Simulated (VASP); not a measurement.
The system is SnS2 (Berndtite-2T).

```
Sn S
1.0
     3.63900    0.00000    0.00000
    -1.81950    3.15147    0.00000
     0.00000    0.00000    5.86800
Sn S
1 2
Direct
  0.00000 0.00000 0.00000
  0.66667 0.33333 0.75000
  0.33333 0.66667 0.25000
```

Base run:

- Program: VASP 6.6.1
- Functional: LDA
- Potentials or basis: VASP PAW LDA potentials, release 64 (Sn_d, S)
- Cutoff: 520 eV
- k mesh: 8 × 8 × 6
- Occupations: gaussian, width 0.02 eV
- Spin: no spin polarisation

Its results: band gap on the k mesh 1.27 eV, indirect (least direct gap 1.77 eV).

Question: The run is repeated on the same cell with these changes: functional from LDA to PBEsol; potentials or basis from VASP PAW LDA potentials, release 64 (Sn_d, S) to VASP PAW PBE potentials, release 64 (Sn_d, S). What comes out?

Answer: Band gap on the k mesh 1.35 eV, indirect (least direct gap 1.88 eV).

Caveats: spin-orbit coupling is left out, which moves the levels of the heavy elements.

Wall times with 3 atoms in the input: PBEsol band structure, 80 s; LDA band structure, 93 s. They ran on one MPI rank of Intel Xeon Platinum 8488C (Sapphire Rapids). Launch command: `mpirun -np 1 vasp_std > vasp.out`. This isn't a like-for-like benchmark. The hosts were shared with other jobs, which can slow a run.
